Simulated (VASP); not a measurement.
Crystal: SiC (Moissanite 3C).

```xyz
2
Lattice="0.0000 2.1790 2.1790 2.1790 0.0000 2.1790 2.1790 2.1790 0.0000" Properties=species:S:1:pos:R:3 pbc="T T T"
Si    0.0000    0.0000    0.0000
C     3.2685    3.2685    3.2685
```

- Program: VASP 6.6.1
- Task: relaxation of cell and atoms
- Functional: RPBE
- Dispersion: D3(BJ)
- Potentials or basis: VASP PAW PBE potentials, release 64 (Si, C)
- Cutoff: 600 eV
- k mesh: 10 × 10 × 10
- Occupations: fermi-dirac, width 0.05 eV
- Spin: no spin polarisation

At the start: pressure -16.3 GPa; volume 10.35 Å³/atom.

Question: Where does the relaxation end?

Answer: Over 6 steps the energy falls by 40.9 meV/atom and the volume is 9.59 Å³/atom (-7.3 %); space group F-43m (No. 216, to 0.05 Å).

The path:
| step | energy change (eV) | largest force (eV/Å) | pressure (GPa) | volume (Å³) |
| --- | --- | --- | --- | --- |
| 1 | 0.0000 | 0.0000 | -16.27 | 20.69 |
| 2 | 0.0197 | 0.0000 | 23.48 | 17.70 |
| 3 | -0.0818 | 0.0000 | -0.27 | 19.20 |
| 4 | -0.0818 | 0.0000 | 0.10 | 19.17 |
| 5 | -0.0818 | 0.0000 | -0.10 | 19.19 |
| 6 | -0.0818 | 0.0000 | -0.02 | 19.18 |

Final structure:
```xyz
2
Lattice="0.0000 2.1247 2.1247 2.1247 0.0000 2.1247 2.1247 2.1247 0.0000" Properties=species:S:1:pos:R:3 pbc="T T T"
Si    0.0000    0.0000    0.0000
C     3.1870    3.1870    3.1870
```

Caveat: the PAW data sets were made with another functional, which shifts forces and pressure a little.

The RPBE+D3(BJ) cell relaxation behind this (2 atoms in its input) took 41 s of wall time on one MPI rank of Intel Xeon Platinum 8259CL (Skylake/Cascade Lake). Command: `mpirun -np 1 vasp_std > vasp.out`. The host was shared, so the time is rough.
